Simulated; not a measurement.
KMnF₃

Computed with an electronic-structure code (plane waves, PAW, 420 eV cutoff): PBE with spin–orbit coupling, two-component spinors, Γ-centred 6×6×6 mesh, 0.05 eV Gaussian smearing; PAW files: the program's generated set soft_2.

```yaml
crystal:
  lattice:
    - [4.25224, 0.00000, 0.00000]
    - [0.00000, 4.25224, 0.00000]
    - [0.00000, 0.00000, 4.25224]
  atoms:
    - { symbol: K, position: [0.50000, 0.50000, 0.50000] }
    - { symbol: Mn, position: [0.00000, 0.00000, 0.00000] }
    - { symbol: F, position: [0.50000, 0.00000, 0.00000] }
    - { symbol: F, position: [0.00000, 0.50000, 0.00000] }
    - { symbol: F, position: [0.00000, 0.00000, 0.50000] }
```

The chain of runs began from a measured cell (COD), expanded in volume.

Magnetic state: ferromagnetic, site spin moments Mn 4.30; F 0.30 μB, along [001] (Cartesian), which lowers the symmetry.

The cell is relaxed to zero pressure at this level.

The cell has space group Pm-3m (read at 0.01 Å). In it the stress is 0.00, 0.00, 0.00, 0.00, 0.00, 0.00 GPa and the largest force component 0.000 eV/Å. Each change below starts from this cell, without further relaxation. Stress is in GPa, positive in compression, in the order xx, yy, zz, yz, xz, xy; energies are counted from the cell above.

Question: What happens when atom 3 (F) is moved by 0.02 Å along y?

Answer: The energy changes by 0.2 meV per cell, and the force on it along the shift is -0.0227 eV/Å (−F/u = 1.14 eV/Å²). Stress: 0.00, 0.00, 0.00, 0.00, 0.00, 0.00.
```
atom  Fx (eV/Å)      Fy     Fz
  K1      0.000  -0.003  0.000
 Mn2      0.000   0.005  0.000
  F3      0.000  -0.023  0.000
  F4      0.000   0.026  0.000
  F5      0.000  -0.006  0.000
```

Question: A single strain component, atoms carried along, gave the stress 0.01, 0.01, 0.01, 0.00, -0.68, 0.00. Which component, and about how large?

Answer: An engineering strain of 3 % in xz; the energy changes by 5.0 meV per cell.

Site moments are of spin, integrated over Gaussian weights of 0.5 Å, which gives about a tenth less on f atoms than spheres do. No antiparallel order was tried. The relaxed cell is 5 % larger in volume than the cell of this structure in the Crystallography Open Database (14.71 Å³/atom, 2004).

Timing: 3 timed runs behind this (PBE single point with spin-orbit coupling; inputs of 5 atoms) took 43 to 79 s of wall time each, on 4 threads of Arm Neoverse V1. Launch command: `dft run input.yaml --threads 4 --pin off --max-ram 7168MiB --backend cpu --events-out ev --progress --plain --runs-dir out`. The hosts were shared, so the times are rough. The program was a development build.
